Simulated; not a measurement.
LuSi2Rh2:

```xyz
5
Lattice="-2.0025 2.0025 4.9150 2.0025 -2.0025 4.9150 2.0025 2.0025 -4.9150" Properties=species:S:1:pos:R:3 pbc="T T T"
Lu    0.0000    0.0000    0.0000
Rh    2.0025    0.0000    2.4575
Rh    0.0000    2.0025    2.4575
Si    0.0000    0.0000    6.2715
Si    0.0000    0.0000    3.5585
```

* Program: an electronic-structure code
* Task: relaxation of cell and atoms
* Functional: BLYP
* Potentials or basis: built-in PAW
* Cutoff: 420 eV (not typed: the program's choice for these potentials)
* k mesh: 9 × 9 × 9
* Occupations: fermi-dirac, width 0.05 eV
* Spin: no spin polarisation

At the start: volume 15.77 Å³/atom.

Where does the relaxation end?

It ends after 6 steps and the volume is 16.79 Å³/atom (+6.5 %); space group I4/mmm (No. 139, to 0.05 Å).

Step by step:
```tsv
step	energy change (eV)	largest force (eV/Å)	volume (Å³)
1	0.0000	3.5296	78.84
2	-0.8043	1.0314	83.94
3	-0.8719	0.1996	84.00
4	-0.8746	0.0073	83.99
5	-0.8746	0.0027	83.96
6	-0.8771	0.0032	83.96
```

Final structure:
```
Lu Rh Si
1.0
    -2.05125    2.05125    4.98874
     2.05125   -2.05125    4.98874
     2.05125    2.05125   -4.98874
Lu Rh Si
1 2 2
Direct
  0.00000 0.00000 0.00000
  0.25000 0.75000 0.50000
  0.75000 0.25000 0.50000
  0.62079 0.62079 0.00000
  0.37921 0.37921 0.00000
```

Caveat: the plane-wave basis is chosen anew once the cell has moved, so the energies of steps on either side of that aren't comparable; the PAW data sets come from PBE, with cores solved anew for the run's functional, which leaves a small shift of forces and pressure.

The BLYP cell relaxation behind this (5 atoms in its input) took 26 s on 2 threads of Intel Xeon 6975P-C (Granite Rapids), with a peak memory of 0.54 GiB. Launch command: `dft run input.yaml --threads 2 --pin off --max-ram 5632MiB --backend cpu --events-out ev --progress --plain --runs-dir out`. The host was shared, and the program was a development build.
